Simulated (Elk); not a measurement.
# Cr (P63/mmc): Kerr rotation and ellipticity

```xyz
2
Lattice="2.7140 0.0000 0.0000 -1.3570 2.3504 0.0000 0.0000 0.0000 4.4100" Properties=species:S:1:pos:R:3 pbc="T T T"
Cr    0.0000    1.5669    1.1025
Cr    1.3570    0.7835    3.3075
```

The source of the geometry is a structure as deposited in COD; atoms and cell stay fixed.

Functional, mesh and filling: LDA, 11×11×6 k mesh, Fermi–Dirac smearing of 0.03 eV. Elk is version 11.2.3 with local patches, all-electron APW+lo. Site moments are integrated in spheres about the atoms. Seed fields start moments on Cr1↑, Cr2↑.

Spin–orbit coupling is on, with moments along z. The ground state is converged again, to looser thresholds, on a 16×16×9 mesh, where the moments are read and the optical conductivity of independent particles is summed with a Lorentzian width of 0.4 eV and a Drude term of the same width. θ + iε = −σxy/(σxx √(1 + 4πiσxx/ω)) for light along z, polarised along x, and the spin magnetisation along +z, which has the majority spins' angular momentum along −z.

Site moments (μB): Cr1 0.56, Cr2 0.56. Cell moment 1.22 μB. Orbital moments in the spheres (μB, signed like the spin moments): Cr1 -0.003, Cr2 -0.003.

Problem. Where is the Kerr rotation largest under 7 eV, and what does the spectrum look like?

Solution. -0.06° at 5.5 eV.
```json
{"ħω (eV)": "0.40", "rotation θ (°)": "-0.018", "ellipticity ε (°)": "+0.016", "Re σxx (10¹⁵ s⁻¹)": "9.33", "ω Im σxy (10³⁰ s⁻²)": "+0.020"}
{"ħω (eV)": "0.70", "rotation θ (°)": "-0.037", "ellipticity ε (°)": "+0.008", "Re σxx (10¹⁵ s⁻¹)": "7.74", "ω Im σxy (10³⁰ s⁻²)": "+0.049"}
{"ħω (eV)": "1.00", "rotation θ (°)": "-0.029", "ellipticity ε (°)": "-0.012", "Re σxx (10¹⁵ s⁻¹)": "7.63", "ω Im σxy (10³⁰ s⁻²)": "+0.053"}
{"ħω (eV)": "1.30", "rotation θ (°)": "-0.013", "ellipticity ε (°)": "-0.010", "Re σxx (10¹⁵ s⁻¹)": "7.92", "ω Im σxy (10³⁰ s⁻²)": "+0.033"}
{"ħω (eV)": "1.60", "rotation θ (°)": "-0.009", "ellipticity ε (°)": "+0.002", "Re σxx (10¹⁵ s⁻¹)": "8.41", "ω Im σxy (10³⁰ s⁻²)": "+0.016"}
{"ħω (eV)": "1.90", "rotation θ (°)": "-0.018", "ellipticity ε (°)": "+0.011", "Re σxx (10¹⁵ s⁻¹)": "8.98", "ω Im σxy (10³⁰ s⁻²)": "+0.038"}
{"ħω (eV)": "2.20", "rotation θ (°)": "-0.025", "ellipticity ε (°)": "+0.007", "Re σxx (10¹⁵ s⁻¹)": "8.52", "ω Im σxy (10³⁰ s⁻²)": "+0.077"}
{"ħω (eV)": "2.49", "rotation θ (°)": "-0.027", "ellipticity ε (°)": "+0.002", "Re σxx (10¹⁵ s⁻¹)": "7.66", "ω Im σxy (10³⁰ s⁻²)": "+0.088"}
{"ħω (eV)": "2.79", "rotation θ (°)": "-0.024", "ellipticity ε (°)": "-0.002", "Re σxx (10¹⁵ s⁻¹)": "6.96", "ω Im σxy (10³⁰ s⁻²)": "+0.074"}
{"ħω (eV)": "3.09", "rotation θ (°)": "-0.021", "ellipticity ε (°)": "-0.002", "Re σxx (10¹⁵ s⁻¹)": "6.55", "ω Im σxy (10³⁰ s⁻²)": "+0.065"}
{"ħω (eV)": "3.39", "rotation θ (°)": "-0.021", "ellipticity ε (°)": "+0.001", "Re σxx (10¹⁵ s⁻¹)": "6.01", "ω Im σxy (10³⁰ s⁻²)": "+0.066"}
{"ħω (eV)": "3.69", "rotation θ (°)": "-0.023", "ellipticity ε (°)": "-0.001", "Re σxx (10¹⁵ s⁻¹)": "5.21", "ω Im σxy (10³⁰ s⁻²)": "+0.063"}
{"ħω (eV)": "3.99", "rotation θ (°)": "-0.021", "ellipticity ε (°)": "-0.004", "Re σxx (10¹⁵ s⁻¹)": "4.28", "ω Im σxy (10³⁰ s⁻²)": "+0.045"}
{"ħω (eV)": "4.29", "rotation θ (°)": "-0.018", "ellipticity ε (°)": "-0.003", "Re σxx (10¹⁵ s⁻¹)": "3.47", "ω Im σxy (10³⁰ s⁻²)": "+0.029"}
{"ħω (eV)": "4.59", "rotation θ (°)": "-0.015", "ellipticity ε (°)": "+0.001", "Re σxx (10¹⁵ s⁻¹)": "2.95", "ω Im σxy (10³⁰ s⁻²)": "+0.025"}
{"ħω (eV)": "4.89", "rotation θ (°)": "-0.015", "ellipticity ε (°)": "+0.009", "Re σxx (10¹⁵ s⁻¹)": "2.73", "ω Im σxy (10³⁰ s⁻²)": "+0.029"}
{"ħω (eV)": "5.19", "rotation θ (°)": "-0.031", "ellipticity ε (°)": "+0.018", "Re σxx (10¹⁵ s⁻¹)": "2.80", "ω Im σxy (10³⁰ s⁻²)": "+0.055"}
{"ħω (eV)": "5.49", "rotation θ (°)": "-0.056", "ellipticity ε (°)": "-0.002", "Re σxx (10¹⁵ s⁻¹)": "3.19", "ω Im σxy (10³⁰ s⁻²)": "+0.084"}
{"ħω (eV)": "5.79", "rotation θ (°)": "-0.035", "ellipticity ε (°)": "-0.037", "Re σxx (10¹⁵ s⁻¹)": "3.64", "ω Im σxy (10³⁰ s⁻²)": "+0.047"}
{"ħω (eV)": "6.09", "rotation θ (°)": "-0.007", "ellipticity ε (°)": "-0.033", "Re σxx (10¹⁵ s⁻¹)": "3.63", "ω Im σxy (10³⁰ s⁻²)": "-0.010"}
{"ħω (eV)": "6.39", "rotation θ (°)": "+0.003", "ellipticity ε (°)": "-0.019", "Re σxx (10¹⁵ s⁻¹)": "3.19", "ω Im σxy (10³⁰ s⁻²)": "-0.027"}
{"ħω (eV)": "6.68", "rotation θ (°)": "+0.005", "ellipticity ε (°)": "-0.010", "Re σxx (10¹⁵ s⁻¹)": "2.63", "ω Im σxy (10³⁰ s⁻²)": "-0.021"}
{"ħω (eV)": "6.98", "rotation θ (°)": "+0.007", "ellipticity ε (°)": "-0.004", "Re σxx (10¹⁵ s⁻¹)": "2.25", "ω Im σxy (10³⁰ s⁻²)": "-0.014"}
```

Elk makes no search for lower states. An unnamed-code run of the same cell ends with similar spin moments, but no second code checked the orbital moments or the optical spectrum, which moves with the basis, the empty states and the mesh. This cell lies far from its zero-pressure volume, so the numbers describe the cell as given rather than the relaxed compound. None of this fixes the real material's magnetic order: only patterns that fit the cell were computed, at zero temperature, with a functional that can overstate moments.

Run time: the Elk run behind this (2 atoms in its input) took 5.4 min (wall time) on 2 threads of Arm Neoverse N1. The command was `OMP_NUM_THREADS=2 elk`. The host was shared with other jobs.
